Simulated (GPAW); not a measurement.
Crystal: As.

```
CELL_PARAMETERS angstrom
1.88080 1.08588 3.51406
-1.88080 1.08588 3.51406
0.00000 -2.17176 3.51406
ATOMIC_POSITIONS crystal
As 0.22600 0.22600 0.22600
As 0.77400 0.77400 0.77400
```

- Program: GPAW 26.7.0
- Task: relaxation of cell and atoms
- Functional: PBEsol
- Potentials or basis: PAW data sets generated in the run's folder for this functional
- Cutoff: 600 eV
- Basis: pw
- k mesh: 7 × 7 × 7
- Occupations: fermi-dirac, width 0.05 eV
- Spin: no spin polarisation

At the start: pressure 0.4 GPa; volume 21.53 Å³/atom.

Q: Where does the relaxation end?

A: Over 11 steps the energy falls by 11.7 meV/atom and the volume is 20.85 Å³/atom (-3.2 %); space group R-3m (No. 166, to 0.05 Å).

Step by step:
```
step  energy change (eV)  largest force (eV/Å)  pressure (GPa)  volume (Å³)
   1              0.0000                0.3870            0.41        43.06
   2             -0.0039                0.2810            0.01        43.11
   3             -0.0095                0.0160           -0.85        43.13
   4             -0.0107                0.0306           -0.90        43.02
   5             -0.0161                0.1540           -0.59        42.30
   6             -0.0190                0.1614            0.01        41.70
   7             -0.0208                0.0982            0.43        41.46
   8             -0.0221                0.0003            0.63        41.44
   9             -0.0227                0.0306            0.51        41.52
  10             -0.0232                0.0313            0.20        41.65
  11             -0.0233                0.0112            0.04        41.70
```

Final structure:
```
As
1.0
     1.89594    1.09462    3.34896
    -1.89594    1.09462    3.34896
     0.00000   -2.18924    3.34896
As
2
Direct
  0.23017 0.23017 0.23017
  0.76983 0.76983 0.76983
```

Caveat: the real-space grid changes only in steps as the cell moves.

Timing: the PBEsol cell relaxation behind this (2 atoms in its input) took 2.5 min (wall time) on one thread of Arm Neoverse V1. The host was shared, so the time is rough.
